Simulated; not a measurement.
YbSe: single point with PBEsol

Crystal: YbSe.

```xyz
2
Lattice="0.0000 2.9335 2.9335 2.9335 0.0000 2.9335 2.9335 2.9335 0.0000" Properties=species:S:1:pos:R:3 pbc="T T T"
Yb    0.0000    0.0000    0.0000
Se    2.9335    2.9335    2.9335
```

| Item | Value |
| --- | --- |
| Program | unnamed code |
| Task | single point |
| Functional | PBEsol |
| Potentials or basis | built-in PAW |
| Cutoff | 420 eV (not typed: the program's choice for these potentials) |
| k mesh | 7 × 7 × 7 |
| Occupations | fermi-dirac, width 0.05 eV |
| Spin | collinear spin, ferromagnetic start |
| Starting moments | [1.2, 0.0] μB |
| Fixed moment | 1.2 μB |

- Pressure: -5.2 GPa
- Net moment: 1.20 μB per cell
- Absolute moment: 1.20 μB per cell
- Site moments: Yb +0.72; Se +0.08 μB

Wall time 2.1 s on 2 threads of Arm Neoverse V2, with other jobs on the host, peak memory 0.34 GiB.

Caveat: the total moment is fixed, so each spin has its own Fermi level; the PAW data sets come from PBE, with cores solved anew for the run's functional, which leaves a small shift of forces and pressure; the thresholds are loose for stress. The state reached can hang on the start; a lower one may exist.
